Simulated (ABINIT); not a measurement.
## MnRh in ABINIT: convergence with tolvrs

Input of the first run (tolvrs 0.01); the others differ in this setting and in those tied to it:

run.abi

```
pp_dirpath "./"
pseudos "Rh.GGA_PBE-JTH.xml, Mn.GGA_PBE-JTH.xml"

acell 3*1.0
rprim
     5.7523263234     0.0000000000     0.0000000000
     0.0000000000     5.7523263234     0.0000000000
     0.0000000000     0.0000000000     5.7523263234
ntypat 2
znucl 45 25
natom 2
typat 1 2
xred
     0.5172450000     0.4890640000     0.5112090000
    -0.0043810000    -0.0156150000     0.0104210000
chkprim 0
chksymtnons 0
tolsym 1.0e-6

ecut 26.0
pawecutdg 48.0
pawxcdev 0

kptopt 1
ngkpt 5 5 5
nshiftk 1
shiftk 0.0 0.0 0.0

ixc 15

nband 22
occopt 6
tsmear 0.05 eV

nsppol 2
spinat
     0.0000000000     0.0000000000     0.6000000000
     0.0000000000     0.0000000000     4.0000000000

nstep 100
tolvrs 0.01

iomode 3
prtwf 0
prtden 0
prteig 0
prtebands 0
enunit 1
```

Potentials or basis: JTH PAW PBE v2.0.

Command:

```sh
$ abinit run.abi > log 2>&1
```

The cell isn't the ideal one: atoms moved at random, drawn with an rms of 0.05 Å.

Hardware: 1 thread of Arm Neoverse V1 (shared host).

Question: The values tried are 0.01, 0.001, 0.0001, 1e-05, 1e-06, 1e-08, 1e-10, 1e-13, loosest first. From which on does the pressure stay within 0.1 GPa of the tightest run that finished?

Answer: From 1e-05 on.

| tolvrs | energy less the tightest run (meV/atom) | pressure (GPa) | largest force (eV/Å) | largest site moment (μB) | SCF cycles | CPU time (s) | peak memory (GiB) |
| --- | --- | --- | --- | --- | --- | --- | --- |
| 0.01 | 0.42 | 5.98 | 0.386 | 3.41 | 12 | 120 | 0.19 |
| 0.001 | 0.03 | 2.66 | 0.400 | 3.42 | 14 | 130 | 0.19 |
| 0.0001 | 0.00 | 2.49 | 0.405 | 3.43 | 16 | 150 | 0.19 |
| 1e-05 | 0.00 | 2.21 | 0.407 | 3.43 | 18 | 160 | 0.2 |
| 1e-06 | 0.00 | 2.24 | 0.406 | 3.43 | 19 | 170 | 0.19 |
| 1e-08 | 0.00 | 2.22 | 0.407 | 3.43 | 22 | 200 | 0.2 |
| 1e-10 | 0.00 | 2.22 | 0.407 | 3.43 | 25 | 220 | 0.19 |
| 1e-13 | 0.00 | 2.22 | 0.407 | 3.43 | 29 | 260 | 0.19 |

Against the tightest run, the energy stays within 1 meV/atom from 0.01 on; the largest force stays within 0.005 eV/Å from 0.0001 on; the largest site moment stays within 0.02 μB from 0.01 on. The tightest run that finished is the yardstick and may itself not be fully converged.

Caveat, for the tightest run too: the k mesh is coarse (spacing up to 0.41 Å⁻¹), so the values aren't converged; small starting moments can end in a higher magnetic state in this program; the PAW data sets were made with another functional, which shifts forces and pressure a little.
